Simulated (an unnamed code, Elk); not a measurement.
**YS: near-edge spectrum at the S L2,3 edge**

```yaml
crystal:
  lattice:
    - [0.00000, 2.76250, 2.76250]
    - [2.76250, 0.00000, 2.76250]
    - [2.76250, 2.76250, 0.00000]
  atoms:
    - { symbol: Y, position: [0.50000, 0.50000, 0.50000] }
    - { symbol: S, position: [0.00000, 0.00000, 0.00000] }
```

Atom numbers follow the list: Y1, S2.

Structure from Materials Project entry mp-1534 (possibly hypothetical), not relaxed further.

Spin polarisation is left out, and whether a magnetic state lies lower isn't shown here.

Level of theory: DFT, PBE, all-electron APW+lo, Dirac cores, scalar-relativistic bands with second-variational spin-orbit coupling (Elk 11.2.3 with local patches).

Settings: a Γ-centred 9×9×9 k mesh, Fermi–Dirac smearing of 0.272 eV, R·Kmax = 8 on the mean sphere radius, lmax = 10, no spin polarisation; Elk's stock basis has no local orbital for empty d or f shells, so empty levels can lie too high; the unnamed code's LAPW agrees with Elk's plain run of this crystal in finding no gap (where the two part, Elk's levels and gaps are left out); second-variational spin–orbit splittings of p shells run somewhat low.

The S 2p shell is put among the bands by a local orbital, and Im ε is summed over dipole transitions between independent particles: no core hole and no many-body shifts, Lorentzian width 0.27 eV, then smoothed by a Gaussian of σ = 0.45 eV. The mean is that of the xx, yy and zz components. Energies count from the threshold (the core level to the lowest empty state), 151 eV on the Kohn–Sham scale; measured edges lie higher. Transitions from the deeper spin–orbit partner start 1.3 eV higher, and overlap the range shown. Heights depend on the basis, and the smearing of the occupations adds weight just under the threshold. Peak positions grow less certain, by 1 to 2 eV, past some 12 eV over an onset, and fine ripples come from the finite k mesh.

(1) Where do the distinct peaks (prominence of 5 units or more within the range shown) of the orientation-averaged spectrum lie (height, with the largest as 100)?

(2) Tabulate the spectrum, scaled to 100 at the maximum of the mean.

## Answers

(1) 3.6 eV (100), 8.7 eV (57), 13.0 eV (98).

(2) 
```json
{"E − threshold (eV)": "-1.5", "mean": "5"}
{"E − threshold (eV)": "-1.0", "mean": "7"}
{"E − threshold (eV)": "-0.5", "mean": "10"}
{"E − threshold (eV)": "-0.1", "mean": "15"}
{"E − threshold (eV)": "0.4", "mean": "23"}
{"E − threshold (eV)": "0.9", "mean": "34"}
{"E − threshold (eV)": "1.4", "mean": "47"}
{"E − threshold (eV)": "1.8", "mean": "61"}
{"E − threshold (eV)": "2.3", "mean": "73"}
{"E − threshold (eV)": "2.8", "mean": "85"}
{"E − threshold (eV)": "3.2", "mean": "97"}
{"E − threshold (eV)": "3.7", "mean": "100"}
{"E − threshold (eV)": "4.2", "mean": "92"}
{"E − threshold (eV)": "4.7", "mean": "80"}
{"E − threshold (eV)": "5.1", "mean": "69"}
{"E − threshold (eV)": "5.6", "mean": "59"}
{"E − threshold (eV)": "6.1", "mean": "50"}
{"E − threshold (eV)": "6.6", "mean": "46"}
{"E − threshold (eV)": "7.0", "mean": "47"}
{"E − threshold (eV)": "7.5", "mean": "49"}
{"E − threshold (eV)": "8.0", "mean": "52"}
{"E − threshold (eV)": "8.5", "mean": "57"}
{"E − threshold (eV)": "8.9", "mean": "57"}
{"E − threshold (eV)": "9.4", "mean": "55"}
{"E − threshold (eV)": "9.9", "mean": "52"}
{"E − threshold (eV)": "10.4", "mean": "49"}
{"E − threshold (eV)": "10.8", "mean": "50"}
{"E − threshold (eV)": "11.3", "mean": "61"}
{"E − threshold (eV)": "11.8", "mean": "78"}
{"E − threshold (eV)": "12.3", "mean": "90"}
{"E − threshold (eV)": "12.7", "mean": "97"}
{"E − threshold (eV)": "13.2", "mean": "96"}
{"E − threshold (eV)": "13.7", "mean": "87"}
{"E − threshold (eV)": "14.2", "mean": "80"}
{"E − threshold (eV)": "14.6", "mean": "76"}
{"E − threshold (eV)": "15.1", "mean": "73"}
{"E − threshold (eV)": "15.6", "mean": "68"}
{"E − threshold (eV)": "16.1", "mean": "64"}
{"E − threshold (eV)": "16.5", "mean": "67"}
{"E − threshold (eV)": "17.0", "mean": "71"}
{"E − threshold (eV)": "17.5", "mean": "74"}
{"E − threshold (eV)": "18.0", "mean": "75"}
```

Wall time with 2 atoms in the input: unnamed code, 10 s, on one thread of Arm Neoverse N1 (where recorded). Time covers all that its run computed. Some hosts were shared with other jobs. The unnamed code was a development build.
